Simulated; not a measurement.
The system is Ni.

```
Ni
1.0
     0.00000    1.73757    1.73757
     1.73757    0.00000    1.73757
     1.73757    1.73757    0.00000
Ni
1
Direct
  0.00000 0.00000 0.00000
```

Base run:

```yaml
Program: an electronic-structure code
Functional: PBEsol
Potentials_or_basis: all-electron LAPW, scalar-relativistic
Cutoff: 320 eV
Density_cutoff: 1279 eV
Basis_error_allowed: 0.001 eV/atom
k_mesh: 13 × 13 × 13
Occupations: fermi-dirac, width 0.05 eV
Spin: collinear spin, ferromagnetic start
Starting_moments: "[1.0] μB"
Hubbard_terms: Ni d U = 8 eV
```

Its results: band gap on the k mesh none (metal or under the smearing width); pressure 33.4 GPa; net moment 0.95 μB per cell; site moments Ni +0.94 μB.

Q: The run is repeated on the same cell with these changes: hubbard terms from Ni d U = 8 eV to Ni d U = 2 eV. What comes out?

A: Band gap on the k mesh none (metal or under the smearing width); pressure -2.4 GPa; net moment 0.63 μB per cell; site moments Ni +0.66 μB.

Caveats: the magnetic state may not be the lowest; U is the effective U less J, on atomic orbitals that reach past the spheres; the U is typed as a test and isn't derived for this compound; the pressure on the cell as given is tens of GPa (some runs).

Not every run made on this cell is shown here.

Cost: of two timed runs behind this, the shorter needed 13 s of wall time and the longer 2.6 min, on 2 threads of AMD EPYC 7R43 (Zen 3). Launch command: `dft run input.yaml --threads 2 --pin off --max-ram 6144MiB --backend cpu --events-out ev --progress --plain --runs-dir out`. The hosts were shared, so the times are rough. The program was a development build.
